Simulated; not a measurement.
# AgI: eigenvalues along the path

```
Ag I
1.0
     0.00000    3.03350    3.03350
     3.03350    0.00000    3.03350
     3.03350    3.03350    0.00000
Ag I
1 1
Direct
  0.00000 0.00000 0.00000
  0.50000 0.50000 0.50000
```

Atom numbers follow the list: Ag1, I2.

The cell is COD entry 1509386, as deposited and not checked against the literature; nothing was relaxed.

No spin–orbit coupling, which matters for the heavy atoms here.

Method: DFT, PBE, all-electron LAPW, scalar-relativistic.

Settings: a Γ-centred 8×8×8 k mesh, Fermi–Dirac smearing of 0.02 eV, basis error target 0.25 meV/atom, no spin polarisation.

Path points, in fractions of the reciprocal vectors: Γ (0.000, 0.000, 0.000), X (0.500, 0.000, 0.500), U (0.625, 0.250, 0.625), K (0.375, 0.375, 0.750), L (0.500, 0.500, 0.500), W (0.500, 0.250, 0.750). Levels in eV from the valence-band top; bands 14 to 25, counted from the lowest band of the run. The gap is 0.60 eV, indirect from L (0.5, 0.5, 0.5) to X (0.5, 0, 0.5).

```
# k(1/Å) point b14 b15 b16 b17 b18 b19 b20 b21 b22 b23 b24 b25
0.000 Γ -13.10 -3.32 -3.32 -3.28 -3.28 -3.28 -1.41 -1.41 -1.41 1.04 8.18 8.18
0.074 - -13.09 -3.37 -3.32 -3.28 -3.28 -3.28 -1.45 -1.41 -1.41 1.17 8.00 8.13
0.148 - -13.06 -3.50 -3.32 -3.29 -3.29 -3.29 -1.54 -1.43 -1.43 1.52 7.68 8.03
0.222 - -13.02 -3.68 -3.31 -3.30 -3.30 -3.30 -1.63 -1.46 -1.46 2.00 7.33 7.35
0.296 - -12.96 -3.90 -3.32 -3.31 -3.31 -3.30 -1.71 -1.51 -1.51 2.53 6.56 7.02
0.370 - -12.89 -4.11 -3.34 -3.32 -3.32 -3.29 -1.77 -1.57 -1.57 2.97 5.96 6.73
0.444 - -12.82 -4.30 -3.36 -3.32 -3.32 -3.28 -1.82 -1.65 -1.65 3.12 5.75 6.47
0.518 - -12.74 -4.44 -3.38 -3.31 -3.31 -3.26 -1.88 -1.76 -1.76 2.85 6.04 6.24
0.592 - -12.66 -4.53 -3.40 -3.28 -3.28 -3.25 -1.95 -1.88 -1.88 2.37 6.05 6.62
0.666 - -12.59 -4.55 -3.42 -3.25 -3.25 -3.24 -2.05 -2.01 -2.01 1.86 5.89 7.29
0.740 - -12.53 -4.52 -3.44 -3.22 -3.20 -3.20 -2.19 -2.14 -2.14 1.41 5.76 7.96
0.814 - -12.48 -4.44 -3.46 -3.21 -3.13 -3.13 -2.36 -2.28 -2.28 1.05 5.66 8.56
0.888 - -12.44 -4.32 -3.47 -3.21 -3.06 -3.06 -2.55 -2.41 -2.41 0.80 5.59 9.03
0.962 - -12.42 -4.22 -3.48 -3.20 -3.00 -3.00 -2.70 -2.51 -2.51 0.65 5.55 9.34
1.036 X -12.41 -4.17 -3.48 -3.20 -2.97 -2.97 -2.77 -2.55 -2.55 0.60 5.54 9.44
1.062 - -12.41 -4.17 -3.48 -3.21 -2.97 -2.97 -2.78 -2.54 -2.53 0.62 5.54 9.43
1.088 - -12.41 -4.17 -3.49 -3.24 -2.97 -2.96 -2.81 -2.53 -2.49 0.65 5.55 9.40
1.114 - -12.41 -4.17 -3.50 -3.29 -2.97 -2.95 -2.85 -2.52 -2.44 0.71 5.57 9.35
1.140 - -12.40 -4.16 -3.52 -3.34 -2.97 -2.94 -2.90 -2.51 -2.36 0.78 5.60 9.28
1.166 - -12.40 -4.16 -3.55 -3.40 -2.97 -2.95 -2.93 -2.51 -2.28 0.87 5.63 9.19
1.193 - -12.40 -4.15 -3.59 -3.46 -2.99 -2.97 -2.92 -2.50 -2.19 0.98 5.67 9.09
1.219 - -12.40 -4.15 -3.64 -3.52 -3.03 -2.98 -2.90 -2.49 -2.10 1.10 5.71 8.98
1.245 - -12.39 -4.14 -3.70 -3.58 -3.06 -2.98 -2.88 -2.49 -2.00 1.22 5.76 8.86
1.271 - -12.39 -4.13 -3.77 -3.64 -3.08 -2.98 -2.86 -2.49 -1.89 1.36 5.81 8.74
1.297 - -12.39 -4.12 -3.85 -3.70 -3.10 -2.99 -2.83 -2.48 -1.79 1.49 5.86 8.61
1.323 - -12.39 -4.11 -3.94 -3.75 -3.11 -2.99 -2.81 -2.48 -1.68 1.64 5.92 8.48
1.349 - -12.38 -4.09 -4.03 -3.80 -3.11 -3.00 -2.78 -2.48 -1.58 1.78 5.97 8.34
1.376 - -12.38 -4.11 -4.08 -3.85 -3.11 -3.00 -2.75 -2.48 -1.47 1.92 6.01 8.15
1.402 U -12.38 -4.20 -4.07 -3.90 -3.10 -3.01 -2.71 -2.48 -1.36 2.06 6.04 7.96
1.447 - -12.38 -4.25 -4.06 -3.92 -3.10 -3.01 -2.70 -2.47 -1.32 2.17 6.05 7.78
1.492 - -12.38 -4.29 -4.05 -3.94 -3.09 -3.01 -2.70 -2.44 -1.33 2.33 6.05 7.51
1.538 - -12.38 -4.34 -4.04 -3.95 -3.07 -3.01 -2.70 -2.39 -1.37 2.54 5.99 7.26
1.583 - -12.38 -4.37 -4.03 -3.97 -3.06 -3.01 -2.71 -2.34 -1.43 2.77 5.86 7.11
1.628 - -12.38 -4.40 -4.02 -3.98 -3.04 -3.01 -2.72 -2.28 -1.49 2.99 5.68 7.07
1.674 - -12.38 -4.42 -4.02 -3.99 -3.03 -3.01 -2.72 -2.23 -1.54 3.17 5.51 7.11
1.719 - -12.38 -4.42 -4.01 -4.00 -3.03 -3.01 -2.72 -2.22 -1.56 3.24 5.44 7.16
1.764 - -12.38 -4.42 -4.02 -3.99 -3.03 -3.01 -2.72 -2.23 -1.54 3.17 5.51 7.11
1.809 - -12.38 -4.40 -4.02 -3.98 -3.04 -3.01 -2.72 -2.28 -1.49 2.99 5.68 7.07
1.855 - -12.38 -4.37 -4.03 -3.97 -3.06 -3.01 -2.71 -2.34 -1.43 2.77 5.86 7.11
1.900 - -12.38 -4.34 -4.04 -3.95 -3.07 -3.01 -2.70 -2.39 -1.37 2.54 5.99 7.26
1.945 - -12.38 -4.29 -4.05 -3.94 -3.09 -3.01 -2.70 -2.44 -1.33 2.33 6.05 7.51
1.991 - -12.38 -4.25 -4.06 -3.92 -3.10 -3.01 -2.70 -2.47 -1.32 2.17 6.05 7.78
2.036 K -12.38 -4.20 -4.07 -3.90 -3.10 -3.01 -2.71 -2.48 -1.36 2.06 6.04 7.96
2.114 - -12.38 -4.44 -4.02 -4.01 -3.09 -3.02 -2.60 -2.48 -1.03 2.49 6.05 7.41
2.193 - -12.40 -4.62 -4.10 -3.97 -3.07 -3.04 -2.48 -2.47 -0.72 2.90 5.90 6.91
2.271 - -12.43 -4.74 -4.16 -3.90 -3.07 -3.05 -2.48 -2.33 -0.45 3.31 5.63 6.50
2.350 - -12.47 -4.77 -4.18 -3.84 -3.09 -3.05 -2.48 -2.19 -0.23 3.73 5.28 6.19
2.428 - -12.53 -4.73 -4.17 -3.77 -3.12 -3.06 -2.47 -2.04 -0.10 4.16 4.90 6.02
2.507 - -12.61 -4.62 -4.14 -3.69 -3.15 -3.08 -2.46 -1.91 -0.07 4.46 4.65 6.01
2.585 - -12.69 -4.44 -4.07 -3.62 -3.17 -3.11 -2.44 -1.78 -0.13 4.03 5.14 6.15
2.664 - -12.78 -4.21 -3.98 -3.54 -3.20 -3.14 -2.40 -1.67 -0.29 3.55 5.68 6.44
2.742 - -12.87 -3.96 -3.86 -3.47 -3.22 -3.18 -2.33 -1.58 -0.50 3.05 6.25 6.60
2.821 - -12.94 -3.73 -3.72 -3.41 -3.24 -3.21 -2.20 -1.51 -0.75 2.54 6.83 6.83
2.899 - -13.01 -3.59 -3.53 -3.35 -3.26 -3.25 -2.01 -1.47 -0.99 2.02 7.15 7.39
2.978 - -13.06 -3.46 -3.40 -3.31 -3.27 -3.27 -1.75 -1.43 -1.20 1.55 7.53 7.85
3.056 - -13.09 -3.36 -3.34 -3.29 -3.28 -3.28 -1.51 -1.42 -1.35 1.18 7.94 8.11
3.134 Γ -13.10 -3.32 -3.32 -3.28 -3.28 -3.28 -1.41 -1.41 -1.41 1.04 8.18 8.18
3.198 - -13.09 -3.34 -3.34 -3.29 -3.28 -3.28 -1.49 -1.39 -1.39 1.13 7.99 8.17
3.263 - -13.07 -3.39 -3.39 -3.31 -3.27 -3.27 -1.71 -1.32 -1.32 1.39 7.63 8.12
3.327 - -13.04 -3.47 -3.47 -3.36 -3.26 -3.26 -1.98 -1.22 -1.22 1.73 7.24 7.95
3.391 - -12.99 -3.57 -3.57 -3.45 -3.24 -3.24 -2.24 -1.09 -1.09 2.11 6.88 7.67
3.455 - -12.94 -3.67 -3.67 -3.61 -3.22 -3.22 -2.45 -0.95 -0.95 2.49 6.55 7.32
3.519 - -12.87 -3.82 -3.77 -3.77 -3.20 -3.20 -2.59 -0.79 -0.79 2.83 6.28 6.96
3.583 - -12.80 -4.07 -3.87 -3.87 -3.17 -3.17 -2.66 -0.64 -0.64 3.10 6.08 6.62
3.647 - -12.73 -4.33 -3.96 -3.96 -3.15 -3.15 -2.70 -0.50 -0.50 3.29 5.97 6.30
3.711 - -12.66 -4.58 -4.05 -4.05 -3.12 -3.12 -2.72 -0.36 -0.36 3.38 5.94 6.01
3.775 - -12.60 -4.81 -4.11 -4.11 -3.10 -3.10 -2.72 -0.24 -0.24 3.40 5.77 5.77
3.839 - -12.54 -4.99 -4.17 -4.17 -3.08 -3.08 -2.72 -0.14 -0.14 3.38 5.57 5.57
3.903 - -12.50 -5.12 -4.21 -4.21 -3.07 -3.07 -2.71 -0.06 -0.06 3.34 5.42 5.42
3.967 - -12.47 -5.21 -4.23 -4.23 -3.06 -3.06 -2.71 -0.02 -0.02 3.31 5.33 5.33
4.031 L -12.46 -5.24 -4.24 -4.24 -3.05 -3.05 -2.71 0.00 0.00 3.30 5.30 5.30
4.084 - -12.46 -5.23 -4.24 -4.24 -3.06 -3.05 -2.71 -0.05 -0.02 3.35 5.14 5.33
4.136 - -12.46 -5.20 -4.23 -4.23 -3.06 -3.05 -2.71 -0.19 -0.07 3.49 4.85 5.42
4.188 - -12.45 -5.15 -4.22 -4.22 -3.06 -3.05 -2.72 -0.39 -0.15 3.70 4.54 5.57
4.241 - -12.44 -5.09 -4.20 -4.20 -3.07 -3.05 -2.72 -0.64 -0.27 3.93 4.25 5.79
4.293 - -12.44 -5.01 -4.18 -4.18 -3.07 -3.05 -2.72 -0.90 -0.42 4.00 4.17 6.06
4.345 - -12.42 -4.92 -4.15 -4.15 -3.07 -3.05 -2.73 -1.16 -0.59 3.78 4.41 6.37
4.397 - -12.41 -4.81 -4.13 -4.12 -3.08 -3.04 -2.73 -1.42 -0.79 3.60 4.65 6.69
4.450 - -12.40 -4.70 -4.10 -4.09 -3.07 -3.04 -2.74 -1.67 -1.01 3.46 4.88 6.98
4.502 - -12.39 -4.58 -4.06 -4.05 -3.06 -3.03 -2.73 -1.91 -1.23 3.35 5.11 7.19
4.554 - -12.38 -4.47 -4.03 -4.01 -3.04 -3.02 -2.73 -2.12 -1.46 3.27 5.33 7.20
4.607 - -12.38 -4.38 -3.99 -3.98 -3.01 -3.00 -2.72 -2.31 -1.67 3.21 5.55 7.12
4.659 - -12.37 -4.30 -3.96 -3.95 -2.99 -2.96 -2.70 -2.47 -1.85 3.17 5.75 7.06
4.711 - -12.37 -4.26 -3.94 -3.93 -2.97 -2.91 -2.67 -2.60 -1.98 3.14 5.90 7.02
4.764 W -12.36 -4.24 -3.93 -3.93 -2.97 -2.87 -2.66 -2.66 -2.03 3.14 5.96 7.00
4.801 - -12.36 -4.23 -3.96 -3.89 -2.97 -2.87 -2.69 -2.63 -2.04 3.08 6.03 6.81
4.838 - -12.37 -4.21 -4.00 -3.85 -2.97 -2.87 -2.72 -2.61 -2.04 2.92 6.22 6.62
4.875 - -12.37 -4.16 -4.02 -3.81 -2.97 -2.87 -2.75 -2.59 -2.05 2.70 6.45 6.50
4.912 - -12.37 -4.10 -4.05 -3.77 -2.97 -2.87 -2.78 -2.57 -2.07 2.44 6.29 6.83
4.949 - -12.38 -4.08 -4.03 -3.73 -2.97 -2.87 -2.81 -2.56 -2.09 2.16 6.15 7.21
4.986 - -12.38 -4.10 -3.94 -3.69 -2.97 -2.87 -2.84 -2.55 -2.11 1.89 6.02 7.60
5.023 - -12.39 -4.12 -3.84 -3.65 -2.97 -2.87 -2.87 -2.54 -2.15 1.62 5.91 8.01
5.060 - -12.39 -4.13 -3.73 -3.61 -2.97 -2.89 -2.87 -2.54 -2.19 1.38 5.81 8.41
5.097 - -12.40 -4.14 -3.61 -3.57 -2.97 -2.91 -2.86 -2.54 -2.24 1.16 5.72 8.80
5.133 - -12.40 -4.15 -3.54 -3.49 -2.97 -2.93 -2.85 -2.54 -2.30 0.96 5.66 9.11
5.170 - -12.40 -4.16 -3.52 -3.38 -2.97 -2.95 -2.84 -2.54 -2.37 0.81 5.60 9.25
5.207 - -12.41 -4.17 -3.50 -3.29 -2.97 -2.96 -2.81 -2.55 -2.45 0.70 5.57 9.36
5.244 - -12.41 -4.17 -3.49 -3.22 -2.97 -2.96 -2.78 -2.55 -2.52 0.63 5.54 9.42
5.281 X -12.41 -4.17 -3.48 -3.20 -2.97 -2.97 -2.77 -2.55 -2.55 0.60 5.54 9.44
```

Run time: the run behind this (2 atoms in its input) took 17 s of wall time on one thread of Intel Xeon Platinum 8488C (Sapphire Rapids), with a peak memory of 0.39 GiB. Command: `dft run input.yaml --threads 1 --pin off --max-ram 3072MiB --backend cpu --events-out ev --progress --plain --runs-dir out`. The host was shared with other jobs. The program was a development build.
